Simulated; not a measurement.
Na: the effect of target pressure

Na:

```
CELL_PARAMETERS angstrom
3.70038 0.00000 0.00000
-1.85019 3.20463 0.00000
0.00000 0.00000 12.53732
ATOMIC_POSITIONS crystal
Na 0.66667 0.33333 0.75000
Na 0.00000 0.00000 0.50000
Na 0.33333 0.66667 0.25000
Na 0.00000 0.00000 0.00000
```

This isn't the form of Na at room conditions, which is bcc.

Alike in all runs:

| Property | Result |
| --- | --- |
| Program | unnamed code |
| Task | relaxation of cell and atoms |
| Functional | PBEsol |
| Potentials or basis | all-electron LAPW, scalar-relativistic |
| Basis error allowed | 0.002 eV/atom |
| k mesh | 8 × 8 × 3 |
| Occupations | fermi-dirac, width 0.05 eV |
| Spin | no spin polarisation |

Each run relaxes the cell or the atoms first.

```csv
target pressure,relaxed volume (Å³/atom)
0 GPa,?
5 GPa,25.89
10 GPa,22.00
20 GPa,18.12
30 GPa,15.98
```

Question: What does the run with target pressure 0 GPa give?

Answer: Relaxed volume 36.40 Å³/atom.

Worked out: In Murnaghan's law V^(-B') rises as a straight line in P. The other rows fit best with B' = 2.8, V0 = 34.99 Å³/atom and B0 = 11 GPa, which gives 34.99 Å³/atom at 0 GPa, against the run's 36.40.

Caveats: the volume moved by over 15 % (some runs).

Cost: 5 timed runs behind this (PBEsol cell relaxation; inputs of 4 atoms) took 10 to 29 s of wall time each (median 20 s), on 2 threads of Intel Xeon at 2.5 GHz (Skylake/Cascade Lake). The hosts were shared, so the times are rough. The program was a development build.
